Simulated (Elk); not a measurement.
Compton profiles of KNbO₃ (Pm-3m)

```xyz
5
Lattice="4.0292 0.0000 0.0000 0.0000 4.0292 0.0000 0.0000 0.0000 4.0292" Properties=species:S:1:pos:R:3 pbc="T T T"
K     0.0000    0.0000    0.0000
Nb    2.0146    2.0146    2.0146
O     0.0000    2.0146    2.0146
O     2.0146    0.0000    2.0146
O     2.0146    2.0146    0.0000
```

Computed, not measured; unless marked otherwise by LDA, all-electron APW+lo in Elk 11.2.3 with local patches, scalar-relativistic. k mesh 6×6×6, Fermi-Dirac smearing of 0.027 eV, RKmax 7.5. Cell and positions are as listed in the database, not relaxed. This phase needn't be the one found at ambient conditions.

The momentum density of the 40 electrons in bands (cores left out) is summed up to 8 bohr⁻¹ and integrated over planes: J(p) = ∬ ρ(p) d²p⊥, in electrons a cell per bohr⁻¹, impulse approximation, no correlation correction.

Task: What are the directional profiles (Cartesian directions)?

Result: 

| p (bohr⁻¹) | J[100] | J[110] | J[111] |
| --- | --- | --- | --- |
| 0.00 | 16.230 | 16.001 | 15.945 |
| 0.25 | 15.817 | 15.717 | 15.595 |
| 0.50 | 14.605 | 14.285 | 14.418 |
| 0.75 | 11.975 | 11.962 | 12.152 |
| 1.00 | 8.467 | 9.299 | 9.075 |
| 1.25 | 5.954 | 6.148 | 6.113 |
| 1.50 | 4.274 | 3.800 | 3.875 |
| 1.75 | 2.541 | 2.447 | 2.498 |
| 2.00 | 1.615 | 1.651 | 1.678 |
| 2.25 | 1.102 | 1.177 | 1.139 |
| 2.50 | 0.778 | 0.811 | 0.790 |
| 2.75 | 0.597 | 0.576 | 0.586 |
| 3.00 | 0.477 | 0.448 | 0.459 |
| 3.25 | 0.382 | 0.371 | 0.371 |
| 3.50 | 0.303 | 0.318 | 0.308 |
| 3.75 | 0.257 | 0.262 | 0.261 |
| 4.00 | 0.229 | 0.223 | 0.223 |

Task: How many electrons have |p| along the first direction under 4 bohr⁻¹, and how large is the anisotropy?

Result: Twice the area under J[100] is 38.69 (the cutoff trims the planes, and the coarse grid in p adds an error of a per cent or so) of 40; the rest lies at higher momentum, in the tails that orthogonality to the cores and any tightly bound shells give, or beyond the cutoff. Against J[100], the largest difference is J[110] − J[100] near p = 1.00, 0.832, or 5.1 % of J(0).

Keep in mind: cubic perovskites of this kind tilt or polarise below some temperature, which these cells can't show; this read-out of Elk was held against a second program or published values on a few crystals only.

Cost: the Elk run behind this (5 atoms in its input) needed 2.3 min (wall time) on 2 threads of Arm Neoverse V1. The command was `OMP_NUM_THREADS=2 elk`. The host was shared, so the time is rough.
